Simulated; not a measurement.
# LaScSi: a single-point run

Wanted: a converged single-point run for LaScSi, and a check of what comes out. The structure is shown as the input types it.

Program: an electronic-structure code. Level of theory: DFT PBE, scalar-relativistic, plane waves, PAW; settings changed. These are calculated values, not measurements.

2 further runs of the same task are left out: 2 set aside as unsound or not needed. Runs told in other sessions of the task aren't counted.

## Step 1: Starting point

The structure is tetragonal, space group I4/mmm (No. 139). The conventional cell has a = 4.341 Å, b = 4.341 Å, c = 16.116 Å, α = 90.00°, β = 90.00°, γ = 90.00°. Around La (site symmetry 4mm) lie 5 Si at 3.21 to 3.31 Å and 4 Sc at 3.58 Å. Around Sc (site symmetry mmm) lie 4 Si at 2.89 Å and 4 Sc at 3.07 Å. Si (site symmetry 4mm) has 4 Sc at 2.89 Å and 5 La at 3.21 to 3.31 Å in its first shell of neighbours.

As a file:

```
CELL_PARAMETERS angstrom
-2.17056 2.17056 8.05816
2.17056 -2.17056 8.05816
2.17056 2.17056 -8.05816
ATOMIC_POSITIONS crystal
La 0.67659 0.67659 0.00000
La 0.32341 0.32341 0.00000
Sc 0.00000 0.50000 0.50000
Sc 0.50000 0.00000 0.50000
Si 0.88202 0.88202 0.00000
Si 0.11798 0.11798 0.00000
```

## Step 2: Running it

Input file input.yaml:

```yaml
crystal:
  lattice:
    - [-2.1705641135, 2.1705641135, 8.0581591104]
    - [2.1705641135, -2.1705641135, 8.0581591104]
    - [2.1705641135, 2.1705641135, -8.0581591104]
  atoms:
    - { symbol: La, position: [0.6765940529, 0.6765940529, 0.0] }
    - { symbol: La, position: [0.3234059471, 0.3234059471, 0.0] }
    - { symbol: Sc, position: [0.0, 0.5, 0.5] }
    - { symbol: Sc, position: [0.5, 0.0, 0.5] }
    - { symbol: Si, position: [0.88202312, 0.88202312, 0.0] }
    - { symbol: Si, position: [0.11797688, 0.11797688, 0.0] }
basis:
  ecutwfc: 420
kpoints:
  mp_grid: { grid: [10, 10, 10] }
hamiltonian:
  xc: pbe
scf:
  max_iter: 80
output:
  forces: true
  eigenvalues: true
  stress: true
```

Command:

```console
dft run input.yaml --threads 8 --pin off --max-ram 14336MiB --backend cpu --events-out ev --progress --plain --runs-dir out
```

The log of the run:

```text
Error: YAML parse error: `scf.occupations.method` is required: fixed only where the cell keeps a band gap throughout the run, explicit beside scf.occupations.values (under evaluate: without them), else a smearing such as fermi_dirac (scf.occupations.width is optional; its entry in the input reference gives the default)
```

Run time: 0.02 s. Hardware: 8 threads of Arm Neoverse V2, shared host; peak memory 0.022 GiB.

## Step 3: What went wrong

The program refused the input before any cycle. It says: «`scf.occupations.method` is required: fixed only where the cell keeps a band gap throughout the run, explicit beside scf.occupations.values (under evaluate: without them) ...»

A block that this kind of run needs isn't there.

Fix: type what the message asks for.

## Step 4: What came out

| quantity | value |
| --- | --- |
| ending | refused |
| cause | required setting missing |

No usable result came of this run.
